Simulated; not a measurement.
**Relaxing ZnPt**

Level of theory: DFT PBE, scalar-relativistic, plane waves, PAW. Cutoff 420 eV, Γ-centred k mesh, Gaussian smearing, no spin polarisation in the final step.

This is the end of a relaxation of cell and atoms.

```
Zn Pt
1.0
     2.87792    0.00000    0.00000
     0.00000    2.87792    0.00000
     0.00000    0.00000    3.52423
Zn Pt
1 1
Direct
  0.50000 0.50000 0.50000
  0.00000 0.00000 0.00000
```

The zero of energy is the elements' standard structures at the same level; no fitted shifts are applied.

What space group does it have?

P4/mmm (No. 123). Conventional cell: a = 2.878 Å, c = 3.524 Å. Zn has 8 Pt at 2.69 Å and 4 Zn at 2.88 Å; Pt is coordinated by 8 Zn at 2.69 Å and 4 Pt at 2.88 Å.

How far does it lie from the elements in energy?

-0.56 eV/atom.

Is it a metal?

Yes, bands cross the Fermi level on the 20×20×16 mesh.

The final run used a 20×20×16 mesh on its 2-atom cell and 0.10 eV smearing. For metals, differences of a few meV/atom aren't resolved. Spin–orbit coupling is left out.

Cost: 2 runs of about 1.6 core-minutes in all, on Arm Neoverse V1 (shared hosts).